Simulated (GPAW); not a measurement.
Runs of GPAW 26.7.0 on MoS2. Symmetry: P-3m1, No. 164, trigonal system. Conventional cell: a = 3.227 Å, b = 3.227 Å, c = 6.312 Å, α = 90.00°, β = 90.00°, γ = 120.00°. Around Mo (site symmetry -3m) lie 6 S at 2.42 Å. S (site symmetry 3m) is surrounded by 3 Mo at 2.42 Å. Measurements of this composition are mostly on another form, of space group No. 194.

| task | level | potentials or basis | spin | cell | k mesh | smearing | eigensolver | optimizer | fmax | max steps | convergence | gap on the mesh (eV) | pressure (GPa) | largest force (eV/Å) |
| --- | --- | --- | --- | --- | --- | --- | --- | --- | --- | --- | --- | --- | --- | --- |
| relaxation of cell and atoms | BLYP+D4 | PAW data sets generated in the run's folder for this functional, pw | off | relaxed | 9 × 9 × 4 | fermi-dirac 0.05 eV | davidson | BFGS | 0.02 eV/Å | 60 | density=1e-05 forces=0.0001 | none | 0.1 | 0.02 |
| band structure | r2SCAN | GPAW PAW data sets (gpaw-data 1.2.1), pw | SOC, no magnetisation | as given | 7 × 7 × 3 | fermi-dirac 0.05 eV | - | - | - | - | - | - | (b) | 0.08 |
| single point | PBEsol | PAW data sets generated in the run's folder for this functional, pw | off | as given | 9 × 9 × 4 | gaussian 0.05 eV | - | - | - | - | - | none | (a) | 0.03 |
| band structure | r2SCAN | GPAW PAW data sets (gpaw-data 1.2.1), pw | off | as given | 9 × 9 × 4 | fermi-dirac 0.05 eV | - | - | - | - | - | - | 0.1 | 0.10 |

Alike in all rows: cutoff (eV) 600.

**Question.** Fill in the values left out.

**Answer.** (a) -3.6; (b) 0.3.

Caveats: the PAW data sets were made with another functional, which shifts forces and pressure a little (some runs); the real-space grid changes only in steps as the cell moves (some runs); spin-orbit coupling was added after a scalar SCF, so levels and gaps hold it while energy, forces, pressure and moments don't (some runs); this program's spin-orbit splittings come out too wide for heavy elements (some runs); this functional lacks dispersion, which binds the layers, so the pressure and a relaxed spacing across them are unreliable (some runs).

A k mesh can miss the band edges, and rows without SOC leave out spin-orbit coupling on Mo.

A gap of «none» marks a metal or a gap under the smearing width.

Runs at the PBE level aren't shown here.

Wall-clock times with 3 atoms in the input: PBEsol single point, 38 s on one thread of Arm Neoverse V1; r2SCAN band structure (2 runs), 2.7 to 3 min each on one thread of Arm Neoverse V2; BLYP+D4 cell relaxation, 14 min on one thread of Arm Neoverse V1. This isn't a like-for-like benchmark. The hosts were shared with other jobs, which can slow a run.
